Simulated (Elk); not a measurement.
## Bands of DyCu

```yaml
crystal:
  lattice:
    - [3.46000, 0.00000, 0.00000]
    - [0.00000, 3.46000, 0.00000]
    - [0.00000, 0.00000, 3.46000]
  atoms:
    - { symbol: Dy, position: [0.50000, 0.50000, 0.50000] }
    - { symbol: Cu, position: [0.00000, 0.00000, 0.00000] }
```

Atom numbers follow the list: Dy1, Cu2.

Conventional cell: a = 3.460 Å, b = 3.460 Å, c = 3.460 Å, α = 90.00°, β = 90.00°, γ = 90.00°. Around Dy (atom 1) lie 8 Cu at 3.00 Å. Cu (atom 2) has 8 Dy at 3.00 Å as nearest neighbours.

The cell comes from COD entry 1524193, which wasn't checked; take it as a given geometry.

Where the f shell is localised, expect the real compound to differ from this run without U.

Runs of this kind can end on a higher state of the open shell or of the magnetic order, so this needn't be the ground state of the method.

No spin–orbit coupling, which matters for the heavy atoms here.

Computed with DFT, PBE, all-electron APW+lo, Dirac cores, scalar-relativistic bands (Elk 11.2.3 with local patches).

The runs use a Γ-centred 8×8×8 k mesh, Fermi–Dirac smearing of 0.0544 eV, R·Kmax = 8 on the mean sphere radius, lmax = 10, spin-polarised from start moments Dy1 up, ending with a cell moment of 4.79 μB; no run of a second program bears this one out, and levels, gaps and moments can depend on Elk's basis and start.

Points in fractions of the reciprocal vectors of this cell: Γ (0, 0, 0), X (0, 0.5, 0), M (0.5, 0.5, 0), R (0.5, 0.5, 0.5). The path runs Γ–X–M–Γ–R–X–R–M. Energies are in eV from the Fermi level; (×n) counts levels within 4 meV of each other, which need not be degenerate by symmetry.

Question: Metal or insulator at this level of theory?

Answer: No gap opens: metallic or semimetallic.

Question: Tabulate bands 17 to 24 of the spin-up channel, counted from the lowest band of the run, along the path.

Answer: 
```csv
k (1/Å),point,band 17,band 18,band 19,band 20,band 21,band 22,band 23,band 24
0.00,Γ,-2.80,-2.76,-2.68,-2.66,0.70,0.70,5.67,5.68
0.15,,-2.79,-2.71,-2.68,-2.66,0.69,0.71,4.93,4.93
0.30,,-2.75,-2.68,-2.64,-2.62,0.65,0.68,4.01,4.01
0.45,,-2.70,-2.63,-2.60,-2.58,0.26,0.66,3.22,3.22
0.61,,-2.66,-2.60,-2.55,-2.54,-0.52,0.63,2.62,2.63
0.76,,-2.63,-2.58,-2.52,-2.51,-1.41,0.61,2.25,2.25
0.91,X,-2.63,-2.58,-2.51,-2.49,-1.90,0.60,2.12,2.12
1.06,,-2.65,-2.53,-2.51,-2.49,-1.93,0.72,2.05,2.22
1.21,,-2.72,-2.55,-2.51,-2.14,-2.00,1.06,1.85,2.51
1.36,,-2.73,-2.57,-2.52,-2.06,-1.48,1.48,1.58,2.94
1.51,,-2.73,-2.59,-2.52,-2.07,-0.67,1.29,1.74,3.42
1.66,,-2.69,-2.59,-2.51,-2.03,0.20,1.06,1.59,3.82
1.82,M,-2.68,-2.59,-2.51,-2.00,0.96,0.97,1.06,3.99
1.97,,-2.69,-2.59,-2.52,-2.03,0.27,0.97,1.64,3.87
2.12,,-2.73,-2.59,-2.56,-2.19,-0.27,0.97,1.96,3.59
2.27,,-2.79,-2.61,-2.58,-2.38,-0.34,0.95,1.99,3.35
2.42,,-2.71,-2.65,-2.58,-2.47,0.03,0.91,1.94,3.27
2.57,,-2.71,-2.67,-2.59,-2.51,0.49,0.84,2.17,3.45
2.72,,-2.73,-2.70,-2.62,-2.55,0.68,0.78,3.00,3.89
2.87,,-2.76,-2.74,-2.64,-2.62,0.70,0.73,4.20,4.58
3.02,,-2.80,-2.75,-2.71,-2.63,0.70,0.70,5.38,5.42
3.10,Γ,-2.80,-2.76,-2.68,-2.66,0.70,0.70,5.67,5.68
3.17,,-2.80,-2.74,-2.68,-2.66,0.70,0.70,5.33,5.55
3.32,,-2.75,-2.73,-2.65,-2.63,0.72,0.73,4.15,4.95
3.47,,-2.73,-2.69,-2.61,-2.60,0.77,0.78,3.06,4.23
3.62,,-2.72,-2.68,-2.57,-2.56,0.85,0.86,2.29,3.52
3.77,,-2.76,-2.70,-2.55,-2.54,0.85,0.86,1.96,3.04
3.92,,-2.91,-2.69,-2.55,-2.53,0.56,0.57,2.13,3.04
4.07,,-2.92,-2.67,-2.56,-2.53,0.03,0.03,2.71,3.51
4.22,,-2.68,-2.59,-2.56,-2.49,-0.54,-0.54,3.47,4.25
4.37,,-2.66,-2.58,-2.56,-2.09,-1.05,-1.05,3.12,5.16
4.52,,-2.61,-2.55,-2.54,-1.74,-1.44,-1.42,2.23,6.15
4.67,R,-2.57,-2.50,-2.50,-1.59,-1.59,-1.58,1.86,7.03
4.82,,-2.61,-2.56,-2.53,-1.72,-1.46,-1.41,2.24,5.95
4.97,,-2.66,-2.62,-2.56,-1.93,-1.15,-1.03,3.19,4.80
5.13,,-2.69,-2.64,-2.55,-2.03,-0.89,-0.52,3.74,3.88
5.28,,-2.69,-2.64,-2.54,-2.06,-0.94,0.06,2.80,3.54
5.43,,-2.69,-2.63,-2.53,-2.05,-1.39,0.67,2.00,3.89
5.58,,-2.70,-2.60,-2.52,-2.01,-1.95,1.27,1.35,3.14
5.73,,-2.67,-2.58,-2.50,-2.37,-1.96,0.88,1.78,2.53
5.88,,-2.63,-2.58,-2.50,-2.49,-1.91,0.63,2.08,2.17
5.96,X,-2.63,-2.58,-2.51,-2.49,-1.90,0.60,2.12,2.12
7.24,R,-2.57,-2.50,-2.50,-1.59,-1.59,-1.58,1.86,7.03
7.38,,-2.61,-2.59,-2.50,-1.66,-1.49,-1.45,2.18,5.71
7.52,,-2.62,-2.61,-2.50,-1.78,-1.16,-1.14,3.02,4.26
7.66,,-2.64,-2.61,-2.51,-1.87,-0.68,-0.67,3.01,4.17
7.80,,-2.66,-2.60,-2.51,-1.93,-0.11,-0.10,2.05,5.19
7.94,,-2.67,-2.60,-2.51,-1.97,0.47,0.48,1.41,4.52
8.08,,-2.68,-2.59,-2.50,-1.99,0.90,0.90,1.10,4.06
8.15,M,-2.68,-2.59,-2.51,-2.00,0.96,0.97,1.06,3.99
```

Cost: the Elk run behind this (2 atoms in its input) took 3.8 min of wall time on one thread of Arm Neoverse V1. Launch command: `OMP_NUM_THREADS=1 elk`. The host was shared with other jobs, which can slow a run.
